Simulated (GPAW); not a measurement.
Input of a GPAW 26.7.0 run:

File run.py:

```python
from ase import Atoms
from ase.dft.bandgap import bandgap
from ase.io import write
from gpaw import GPAW, PW

atoms = Atoms(['Te', 'In'],
              cell=[[0.0, 3.08, 3.08],
                    [3.08, 0.0, 3.08],
                    [3.08, 3.08, 0.0]],
              scaled_positions=[[0.5, 0.5, 0.5],
                                [0.0, 0.0, 0.0]],
              pbc=True)

calc = GPAW(mode=PW(600),
            xc='TB09',
            kpts={'size': (6, 6, 6), 'gamma': True},
            occupations={'name': 'fermi-dirac', 'width': 0.05},
            nbands=18,
            convergence={'density': 1e-05, 'energy': 1e-05},
            eigensolver='cg',
            maxiter=150,
            txt='gpaw.txt')
atoms.calc = calc
energy = atoms.get_potential_energy()
calc.write('gs.gpw')
write('result.traj', atoms)
print('Fermi level:', round(calc.get_fermi_level(), 4), 'eV')
print(f'Gap: {bandgap(calc)[0]:.4f} eV, direct: {bandgap(calc, direct=True)[0]:.4f} eV')
```

Potentials or basis: GPAW PAW data sets for LDA (gpaw-data 1.2.1), pw.

Run with:

```bash
$ OMP_NUM_THREADS=1 python run.py
```

Task: Predict the band gap on the k mesh.

Result: None (metal or under the smearing width).

Caveat: a model potential gives levels but no total energy. Spin-orbit coupling is left out, which matters for the levels of Te.

Cost: the TB-mBJ single point behind this (2 atoms in its input) took 32 s on one thread of Arm Neoverse V1. The host was shared with other jobs, which can slow a run.
